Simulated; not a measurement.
# Sr (Fm-3m): settings compared

The runs below take Sr through projected density of states, single point, with LDA, r2SCAN+D4.

All numbers are computed with an electronic-structure code; they aren't measurements. Logs are shortened: lines on timing, memory, paths and dates and some standing lists are left out, and cuts for length are marked.

## (1) The crystal as given

It takes space group Fm-3m (No. 225, cubic). Conventional cell: a = 6.085 Å, b = 6.085 Å, c = 6.085 Å, α = 90.00°, β = 90.00°, γ = 90.00°. Around Sr (site symmetry m-3m) lie 12 Sr at 4.30 Å.

## (2) Projected density of states, LDA, spin-orbit coupling, no magnetisation

Contents of input.yaml:

```yaml
crystal:
  lattice: { a: 6.0847, b: 6.0847, c: 6.0847, alpha: 90.0, beta: 90.0, gamma: 90.0 }
  space_group: 225
  reduce_to_primitive: true
  atoms:
    - { symbol: Sr, wyckoff: "4a", position: [0.0, 0.0, 0.0] }
hamiltonian:
  xc: lda
  pseudopotentials: { kind: paw_fr }
magnetization:
  noncollinear: true
  spin_orbit: true
kpoints:
  mp_grid: { grid: [8, 8, 8] }
scf:
  occupations: { method: tetrahedron }
  n_extra_bands: 6
output:
  forces: true
  stress: true
  dos: { projected: true, de: 0.05, nscf_kmesh: { grid: [12, 12, 12] } }
```

Potentials or basis: built-in PAW.

On the command line:

```
$ dft run input.yaml --threads 1 --pin off --max-ram 2560MiB --backend cpu --events-out ev --progress --plain --runs-dir out
```

The log of the run:

```text
Warning: output.forces, output.stress, relax.cell or npt_langevin: where a Kohn–Sham band that disperses or a degenerate level is filled in part under the method tetrahedron, the forces or the stress that this run publishes need not agree with its energy (scf.occupations.method in the input reference, under Limitations); prefer a smearing scheme for the forces or the stress
Warning: RAYON_NUM_THREADS=1 ignored (pool sized by the plan → 1); use --threads N
crystal.space_group: 225 is read as Fm-3m: the typed cell holds Sr4 (Sr 4a). Least distances (Å): Sr–Sr 4.303
scf.n_extra_bands = 6 over 10 filled bands (N_el = 10.0): the run solves 16 bands
Engine: dft, aarch64-unknown-linux-gnu
Pseudopotentials: kind: paw_fr
Pseudopotential: Sr, paw_fr, valence charge 10, recommended cutoff 420 eV (normal), Sr.paw#standard-fr
Functional definition: SPW92
  exchange = slater_x
  correlation = pw_c
non-collinear run that drives no moment, with spin-orbit: no starting moment large enough to seed its density (crystal.atoms[].spin), no starting occupations that ask for one, no magnetisation constraint and no magnetic field, so the semilocal B_xc is pinned to zero
Crystal: 1 atoms, lattice volume = 56.319 Å³
Basis set: ecut = 420 eV, 1067 PW (Γ)
Bands: 16, of which v1, the nominal top of the filled ones, is band 10 counted from 1 (9 counted from 0)
Symmetry: 48 space group operations + 48 with time reversal
Magnetic group: BNS 225.117 (UNI 1619), of the structure as read, at distance tolerance 3.8e-5 Å
k-points: 29 of 512
Projection manifold: j_resolved (fully-relativistic pseudo-atomic orbitals)
Non-local potential: Sr, projectors of the file, l = 0: 3, l = 1: 4, l = 2: 4
PAW form: soft (Blöchl's): semilocal exchange-correlation on the pseudo side does not see the compensation charge
PAW frozen core: Sr, regenerated for the run's functional, and the local potential with it (the file was generated under x = pbe(κ = 0.804, μ = 0.2195149727645171), c = pbe(β = 0.06672455060314922))
PAW one-centre angular grid: Sr, 110 points (default); XC on 64 Gauss nodes
Initial density: superposition of atomic densities (chi_scale 0.1, normalization cell)
Initial wavefunctions: pseudopotential atomic-orbital guess
Functional: x = slater, c = lda
SCF iter   1: F=—  HF=-3444.865016 eV  |F-HF|=—  |Δ(HF+E_count)|=         —  Δρ=3.27e-3  dr2=1.04e-2  dr2_m=0.00e0 (ungated)  ethr=3.10e-3  |M|=0.00e0 ∫|m|=0.00e0 μB  |m|>n=0.0e0 m-floor=0.0e0 τ_xc=0.0e0  β_m=0.30  ⟨swp⟩=8.7  Hψ=1682  notcnv=0
preconditioner: auto → none  [metal: no gap  n_scr=8 (ndim 8)  ℏωp=7.0 eV  f_vac=0.000  sad-step TF]
SCF iter   2: F=—  HF=-3444.866142 eV  |F-HF|=—  |Δ(HF+E_count)|=   1.13e-3  Δρ=2.70e-3  dr2=7.59e-3  dr2_m=0.00e0 (ungated)  ethr=1.04e-4  |M|=0.00e0 ∫|m|=0.00e0 μB  |m|>n=0.0e0 m-floor=0.0e0 τ_xc=0.0e0  β_m=0.43  ⟨swp⟩=1.7  Hψ=376  notcnv=0  defer=16
SCF iter   3: F=—  HF=-3444.866812 eV  |F-HF|=—  |Δ(HF+E_count)|=   6.71e-4  Δρ=8.95e-4  dr2=1.03e-3  dr2_m=0.00e0 (ungated)  ethr=7.59e-5  |M|=0.00e0 ∫|m|=0.00e0 μB  |m|>n=0.0e0 m-floor=0.0e0 τ_xc=0.0e0  β_m=0.72  ⟨swp⟩=1.1  Hψ=216  notcnv=0  defer=20
SCF iter   4: F=—  HF=-3444.866766 eV  |F-HF|=—  |Δ(HF+E_count)|=   4.62e-5  Δρ=1.80e-4  dr2=1.40e-5  dr2_m=0.00e0 (ungated)  ethr=1.03e-5  |M|=0.00e0 ∫|m|=0.00e0 μB  |m|>n=0.0e0 m-floor=0.0e0 τ_xc=0.0e0  β_m=0.68  ⟨swp⟩=3.7  Hψ=412  notcnv=0  defer=40
SCF iter   5: F=—  HF=-3444.866760 eV  |F-HF|=—  |Δ(HF+E_count)|=   6.28e-6  Δρ=3.09e-5  dr2=4.94e-7  dr2_m=0.00e0 (ungated)  ethr=1.40e-7  |M|=0.00e0 ∫|m|=0.00e0 μB  |m|>n=0.0e0 m-floor=0.0e0 τ_xc=0.0e0  β_m=0.76  ⟨swp⟩=3.2  Hψ=484  notcnv=0  defer=40
SCF iter   6: F=-3444.866760 eV  HF=-3444.866760 eV  |F-HF|=7.22e-10  |Δ(HF+E_count)|=   1.44e-8  Δρ=3.35e-6  dr2=3.24e-9  dr2_m=0.00e0 (ungated)  ethr=1.00e-9  |M|=0.00e0 ∫|m|=0.00e0 μB  |m|>n=0.0e0 m-floor=0.0e0 τ_xc=0.0e0  ⟨swp⟩=6.7  Hψ=1039  notcnv=0
SCF 1 converged in 6 iterations: F = -3444.866760 eV  dr2 = 3.24e-9
NSCF: frozen V_eff on 72 k-points
SCF converged after 6 iterations
Stability not checked: this state was not tested for a lower state beside it, because cold or Methfessel-Paxton smearing, or corrected tetrahedra, fill the levels in a way that the test cannot read (fill_not_monotonic; see scf.lower_state_search)
Magnetization: |M| = 0.0000 μB,  M = (+0.0000, +0.0000, +0.0000) μB
Absolute magnetization: 0.0000 μB (∫|m|)
  site 0: m = (+0.0000, +0.0000, +0.0000) μB, |m| = 0.0000 μB  (R = 1.77 Å)
Free energy (F): -3444.866760 eV
Harris-Foulkes:  -3444.866760 eV  (|F-HF|=7.22e-10)
Internal energy: -3444.866760 eV  (E = F + TS)
E sigma→0 (E₀):  -3444.866760 eV
Fermi energy:    4.757276 eV
--- Per-component energies (eV) ---
  E_band       = -140.069805
  E_kinetic    = 241.091592
  E_local      = -781.924593  (includes V_loc(G=0)·N_el)
  E_nonlocal   = 207.070077
  E_hartree    = 197.770139
  E_xc         = -168.883232
  E_vxc        = -158.312516  (∫ρ·V_xc dr)
  E_paw        = -2597.774306  (= ΣΔE_a)
  E_vpaw       = -43.533881  (= ΣTr[D̂ρ^β])
  E_aug_tail   = -0.000002  (compensation charges beyond the density's cutoff)
  E_ewald      = -542.511450
  E_core_change = 0.295015  (= ΣΔE_core)
  E_smearing   = -0.000000  (= −TS)
  E_closure    = 0.000000  (closes the sum)
  Σ components = -3444.866760   (vs F -3444.866760, Δ=0.00e0)
--- Forces (eV/Å), atoms counted from 1 ---
  atom   1  Sr    -0.00000000    -0.00000000     0.00000000
  max |Σ_I F_I| component: 4.62e-33 eV/Å
--- Stress (GPa, compression-positive) ---
       -1.707993      -0.000000       0.000000
        0.000000      -1.707993      -0.000000
        0.000000      -0.000000      -1.707993
  P = ⅓ Tr σ = -1.7080 GPa (-17.080 kbar)
--- Band table (eV; the first three rows and the last of 29) ---
  k-point 0: bands = ["-31.8641", "-31.8641", "-14.5900", "-14.5900", "-13.4044", "-13.4044", "-13.4044", "-13.4044", "1.0710", "1.0710", "6.9203", "6.9203", "6.9203", "6.9203", "6.9537", "6.9537"]
  k-point 1: bands = ["-31.8623", "-31.8623", "-14.6003", "-14.6003", "-13.4255", "-13.4255", "-13.4084", "-13.4084", "1.3162", "1.3162", "6.5891", "6.5891", "7.0207", "7.0207", "7.0506", "7.0506"]
  k-point 2: bands = ["-31.8578", "-31.8578", "-14.6257", "-14.6257", "-13.4746", "-13.4746", "-13.4181", "-13.4181", "1.9979", "1.9979", "5.9112", "5.9112", "7.0622", "7.0622", "7.1046", "7.1046"]
  k-point 28: bands = ["-31.8473", "-31.8473", "-14.6809", "-14.6809", "-13.5337", "-13.5337", "-13.4964", "-13.4964", "4.7882", "4.7882", "5.2820", "5.2820", "5.3361", "5.3361", "6.7822", "6.7822"]
```

Run time: 11 s. Hardware: 1 thread of Arm Neoverse V1, shared host; peak memory 0.33 GiB.

Results:

```yaml
Free_energy: -3444.8668 eV
Pressure: -1.7 GPa
Band_gap_on_the_k_mesh: none (metal or under the smearing width)
Density_of_states_at_the_Fermi_level: 0.51 states/eV per cell
```

Levels at points of the mesh, in eV from the Fermi level:
```
             k point  band 6  band 7  band 8  band 9  band 10  band 11  band 12  band 13  band 14  band 15
  (0.00, 0.00, 0.00)  -18.16  -18.16  -18.16   -3.69    -3.69     2.16     2.16     2.16     2.16     2.20
 (0.00, 0.00, -0.50)  -18.30  -18.19  -18.19   -1.22    -1.22     0.03     0.03     2.02     2.02     2.05
(0.00, -0.50, -0.50)  -18.31  -18.23  -18.23   -0.69    -0.69     0.26     0.26     0.97     0.97     4.61
```

States per cell in windows of 1 eV (zero at the Fermi level; states under -8 eV left out):
| from (eV) | total | Sr 5s j=0.5 |
| --- | --- | --- |
| -8.0 | 0.00 | 0.00 |
| -7.0 | 0.00 | 0.00 |
| -6.0 | 0.00 | 0.00 |
| -5.0 | 0.00 | 0.00 |
| -4.0 | 0.11 | 0.11 |
| -3.0 | 0.36 | 0.34 |
| -2.0 | 0.70 | 0.63 |
| -1.0 | 0.89 | 0.48 |
| 0.0 | 2.39 | 0.06 |
| 1.0 | 1.30 | 0.01 |
| 2.0 | 1.99 | 0.05 |
| 3.0 | 0.26 | 0.01 |
| 4.0 | 0.01 | 0.00 |
| 5.0 | 0.00 | 0.00 |
| 6.0 | 0.00 | 0.00 |
| 7.0 | 0.00 | 0.00 |

Caveat: the PAW data sets come from PBE, with cores solved anew for the run's functional, which leaves a small shift of forces and pressure; with tetrahedron occupations forces and stress needn't match the slope of the energy.

## (3) Projected density of states, LDA, spin-orbit coupling, no magnetisation

Contents of input.yaml:

```yaml
crystal:
  lattice:
    - [0.0, 3.04235, 3.04235]
    - [3.04235, 0.0, 3.04235]
    - [3.04235, 3.04235, 0.0]
  atoms:
    - { symbol: Sr, position: [0.0, 0.0, 0.0] }
hamiltonian:
  xc: lda
  pseudopotentials: { kind: paw_fr }
magnetization:
  noncollinear: true
  spin_orbit: true
kpoints:
  mp_grid: { grid: [8, 8, 8] }
scf:
  occupations: { method: tetrahedron }
  n_extra_bands: 6
output:
  forces: true
  stress: true
  dos: { projected: true, de: 0.05, nscf_kmesh: { grid: [12, 12, 12] } }
  write_density: true
  write_potential: true
  elf: true
  volumetric_format: npy
```

Potentials or basis: built-in PAW.

On the command line:

```
$ dft run input.yaml --threads 1 --pin off --max-ram 2560MiB --backend cpu --events-out ev --progress --plain --runs-dir out
```

Wall time 12 s (1 thread of Arm Neoverse V1, shared host); peak memory 0.33 GiB.

Results (log left out):

| Property | Result |
| --- | --- |
| Free energy | -3444.8668 eV |
| Pressure | -1.7 GPa |
| Band gap on the k mesh | none (metal or under the smearing width) |
| Density of states at the Fermi level | 0.51 states/eV per cell |

Levels at points of the mesh, in eV from the Fermi level:
```
             k point  band 8  band 9  band 10  band 11  band 12  band 13
  (0.00, 0.00, 0.00)  -18.16   -3.69    -3.69     2.16     2.16     2.16
 (0.00, 0.00, -0.50)  -18.19   -1.22    -1.22     0.03     0.03     2.02
(0.00, -0.50, -0.50)  -18.23   -0.69    -0.69     0.26     0.26     0.97
```

States per cell in windows of 1 eV (zero at the Fermi level; states under -8 eV left out):
```csv
from (eV),total,Sr 5s j=0.5
-8.0,0.00,0.00
-7.0,0.00,0.00
-6.0,0.00,0.00
-5.0,0.00,0.00
-4.0,0.11,0.11
-3.0,0.36,0.34
-2.0,0.70,0.63
-1.0,0.89,0.48
0.0,2.39,0.06
1.0,1.30,0.01
2.0,1.99,0.05
3.0,0.26,0.01
4.0,0.01,0.00
5.0,0.00,0.00
6.0,0.00,0.00
7.0,0.00,0.00
```

Caveat: the PAW data sets come from PBE, with cores solved anew for the run's functional, which leaves a small shift of forces and pressure; with tetrahedron occupations forces and stress needn't match the slope of the energy.

## (4) Single point, r2SCAN+D4, 56.32 Å³/atom

Contents of input.yaml:

```yaml
crystal:
  lattice:
    - [0.0, 3.04235, 3.04235]
    - [3.04235, 0.0, 3.04235]
    - [3.04235, 3.04235, 0.0]
  atoms:
    - { symbol: Sr, position: [0.0, 0.0, 0.0] }
hamiltonian:
  xc: r2scan
  pseudopotentials: { kind: paw, source: dft }
  dispersion: d4
kpoints:
  mp_grid: { grid: [8, 8, 8] }
scf:
  occupations: { method: tetrahedron }
output:
  forces: true
  stress: true
```

Potentials or basis: built-in PAW earlier set.

On the command line:

```
$ dft run input.yaml --threads 1 --pin off --max-ram 2560MiB --backend cpu --events-out ev --progress --plain --runs-dir out
```

Run time: 2 s. Hardware: 1 thread of Arm Neoverse V1, shared host; peak memory 0.36 GiB.

The run converged. Its results:

```yaml
Free_energy: -3555.5759 eV
Pressure: -0.2 GPa
Band_gap_on_the_k_mesh: none (metal or under the smearing width)
```

Caveat: pairwise dispersion overbinds metals, which lowers pressure and volume; the PAW data sets come from PBE, with cores solved anew for the run's functional, which leaves a small shift of forces and pressure; with tetrahedron occupations forces and stress needn't match the slope of the energy.
